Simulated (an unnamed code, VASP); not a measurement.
**One calculation of AgI, two programs**

Contents of INCAR:

```
SYSTEM = AgI
PREC = Accurate
ENCUT = 520
EDIFF = 1E-7
ISMEAR = -1
SIGMA = 0.05
LREAL = .FALSE.
LASPH = .TRUE.
NELM = 60
ALGO = Normal
ISIF = 2
LWAVE = .FALSE.
LCHARG = .FALSE.
GGA = PS
NBANDS = 16
```

Contents of KPOINTS:

```
Automatic mesh
0
G
  8 8 8
  0 0 0
```

The input POSCAR:

```
AgI
1.0
    0.0000000000      3.0428124573      3.0428124573
    3.0428124573      0.0000000000      3.0428124573
    3.0428124573      3.0428124573      0.0000000000
I Ag
1 1
Direct
    0.5000000000      0.5000000000      0.5000000000
    0.0000000000      0.0000000000      0.0000000000
```

input.yaml

```yaml
crystal:
  lattice:
    - [0.0, 3.0428124573, 3.0428124573]
    - [3.0428124573, 0.0, 3.0428124573]
    - [3.0428124573, 3.0428124573, 0.0]
  atoms:
    - { symbol: I, position: [0.5, 0.5, 0.5] }
    - { symbol: Ag, position: [0.0, 0.0, 0.0] }
hamiltonian:
  xc: pbesol
  pseudopotentials: { kind: paw }
kpoints:
  mp_grid: { grid: [8, 8, 8] }
scf:
  occupations: { method: fermi_dirac, width: 0.05 }
output:
  forces: true
  stress: true
  eigenvalues: true
```

Change from the starting cell: volume scaled by 0.96.

Alike in both runs: task single point; functional PBEsol; k mesh 8 × 8 × 8; occupations fermi-dirac, width 0.05 eV; no spin polarisation.

```csv
,VASP,unnamed code
version,VASP 6.6.1,unnamed code
potentials or method,"VASP PAW PBE potentials, release 64 (I, Ag)",unnamed-code PAW
plane-wave cutoff (eV),520,420
valence electrons in the cell,18,36
```

VASP gave:

* gap on the k mesh at the Fermi level (eV): 0.52
* least direct gap on the mesh (eV): 2.27
* pressure (GPa): -2.1

Question: Estimate the unnamed code's values.

Answer: gap on the k mesh at the Fermi level (eV): 0.52; least direct gap on the mesh (eV): 2.27; pressure (GPa): -2.0.

The two sets of potentials don't hold the same shells in valence.

Caveats: spin-orbit coupling is left out, which moves the levels of the heavy elements; the PAW data sets were made with another functional, which shifts forces and pressure a little (VASP); the PAW data sets come from PBE, with cores solved anew for the run's functional, which leaves a small shift of forces and pressure (unnamed code). A k mesh can miss the band edges.

Run times:

|  | VASP | unnamed code |
| --- | --- | --- |
| wall time | not given | 0.76 s |
| run on | 1 core | 2 threads |
| processor | Intel Xeon Platinum 8488C (Sapphire Rapids) | Intel Xeon Platinum 8488C (Sapphire Rapids) |
| launch command | `mpirun -np 1 vasp_std > vasp.out` | `dft run input.yaml --threads 2 --pin off --max-ram 5632MiB --backend cpu --events-out ev --progress --plain --runs-dir out` |

Each time is that of a single run on a host shared with other jobs, which can slow it. A run may also have computed things that aren't shown. The unnamed code was a development build.
